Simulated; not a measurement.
BiBrO: convergence with ecutrho ratio

BiBrO:

```
Bi Br O
1.0
     3.91600    0.00000    0.00000
     0.00000    3.91600    0.00000
     0.00000    0.00000    8.07700
Bi Br O
2 2 2
Direct
  0.49895 0.99835 0.83958
  0.00931 0.50260 0.14946
  0.51307 0.99770 0.34601
  0.00121 0.49586 0.65251
  0.50133 0.50282 0.99471
  0.01812 0.00391 0.99955
```

The cell isn't the ideal one: atoms moved at random, drawn with an rms of 0.05 Å.

| Property | Result |
| --- | --- |
| Program | unnamed code |
| Task | convergence study |
| Functional | LDA |
| Potentials or basis | built-in PAW |
| Cutoff | 420 eV |
| Density cutoff | 1680 eV |
| k mesh | 5 × 5 × 3 |
| Occupations | gaussian, width 0.1 eV |
| Spin | no spin polarisation |

These are the settings of the first run; the series varies ecutrho ratio, with any setting tied to it.

Hardware: 2 threads of Arm Neoverse V1, on a shared host.

```tsv
ecutrho ratio	energy less the tightest run, at zero smearing (meV/atom)	SCF cycles	CPU time (s)	peak memory (GiB)
4	-0.01	7	17	0.39
5	0.00	7	17	0.4
6	0.00	7	17	0.41
8	0.00	7	17	0.43
10	0.00	7	17	0.46
12	0.00	7	18	0.49
```

Against the tightest run, the energy stays within 1 meV/atom from 4 on. The tightest run that finished is the yardstick and may itself not be fully converged.
